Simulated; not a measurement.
Crystal: TlS.

```
Tl S
1.0
     3.59564    0.00000    0.00000
     0.00000    3.59564    0.00000
     0.00000    0.00000    3.59564
Tl S
1 1
Direct
  0.50000 0.50000 0.50000
  0.00000 0.00000 0.00000
```

The cell comes from a database or a generator and needn't be the stable form of this composition.

| Property | Result |
| --- | --- |
| Program | unnamed code |
| Task | single point |
| Functional | PBE |
| Potentials or basis | built-in PAW |
| Cutoff | 420 eV (not typed: the program's choice for these potentials) |
| k mesh | 7 × 7 × 7 |
| Occupations | fermi-dirac, width 0.05 eV |
| Spin | no spin polarisation |

On this cell: pressure 0.2 GPa; band gap on the k mesh none (metal or under the smearing width).

The same run follows on a disturbed copy (atoms moved at random, drawn with an rms of 0.05 Å):

```
Tl S
1.0
     3.59564    0.00000    0.00000
     0.00000    3.59564    0.00000
     0.00000    0.00000    3.59564
Tl S
1 1
Direct
  0.48472 0.49912 0.51383
  0.00138 0.99913 0.00090
```

Q: What does the disturbed cell give?

A: The energy (extrapolated to zero smearing) moves by -0.0 meV/atom; pressure 0.3 GPa; band gap on the k mesh none (metal or under the smearing width).

Cost: of two timed runs behind this (PBE single point; inputs of 2 atoms), the shorter took 0.57 s of wall time and the longer 2.4 s, on 2 threads of Intel Xeon Platinum 8488C (Sapphire Rapids). Launch command: `dft run input.yaml --threads 2 --pin off --max-ram 5120MiB --backend cpu --events-out ev --progress --plain --runs-dir out`. The hosts were shared, and the program was a development build.
